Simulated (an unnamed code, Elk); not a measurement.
**TiPd: Fourier components of the all-electron density**

```
Ti Pd
1.0
     3.17580    0.00000    0.00000
     0.00000    3.17580    0.00000
     0.00000    0.00000    3.17580
Ti Pd
1 1
Direct
  0.50000 0.50000 0.50000
  0.00000 0.00000 0.00000
```

Atoms are numbered in the order listed.

The conventional cell has a = 3.176 Å, b = 3.176 Å, c = 3.176 Å, α = 90.00°, β = 90.00°, γ = 90.00°. Around Ti (atom 1) lie 8 Pd at 2.75 Å. Pd (atom 2) has 8 Ti at 2.75 Å as nearest neighbours.

The cell is the one relaxed in the Materials Project (mp-11546), not relaxed further here; entries there can be hypothetical.

Spin polarisation is left out, and whether a magnetic state lies lower isn't shown here.

Level of theory: DFT, PBE, all-electron APW+lo, Dirac cores, scalar-relativistic bands (Elk 11.2.3 with local patches).

The runs use a Γ-centred 10×10×10 k mesh, Fermi–Dirac smearing of 0.0272 eV, R·Kmax = 8 on the mean sphere radius, lmax = 10, no spin polarisation; the unnamed code's LAPW agrees with Elk's plain run of this crystal in finding no gap (where the two part, Elk's levels and gaps are left out).

|F| is in electrons for the cell listed above (2 atoms), for atoms at rest (no thermal factor, no anomalous dispersion); h k l refer to that cell's reciprocal vectors, one member of each set of equal d and |F|.

```tsv
h k l	count	d (Å)	sin θ/λ (1/Å)	F modulus (e)
1 0 0	6	3.1758	0.157	22.21
0 1 -1	12	2.2456	0.223	?
1 1 -1	8	1.8335	0.273	18.92
2 0 0	6	1.5879	0.315	43.45
1 0 2	24	1.4203	0.352	17.13
1 1 2	24	1.2965	0.386	38.82
0 2 -2	12	1.1228	0.445	35.48
1 2 -2	24	1.0586	0.472	14.97
0 3 0	6	1.0586	0.472	15.03
3 0 -1	24	1.0043	0.498	?
3 1 1	24	0.9575	0.522	14.26
2 -2 2	8	0.9168	0.545	?
```

(1) Fill in the row 0 1 -1.

(2) Fill in the row 3 0 -1.

(3) Fill in the row 2 -2 2.

(4) What is F(000)?

Answers

(1) |F| = 50.74 e.

(2) |F| = 32.99 e.

(3) |F| = 31.11 e.

(4) The number of electrons in the cell, 68.

Wall time with 2 atoms in the input: unnamed code, 29 s on one thread (processor not recorded). Time covers all that its run computed. Some hosts were shared with other jobs. The unnamed code was a development build.
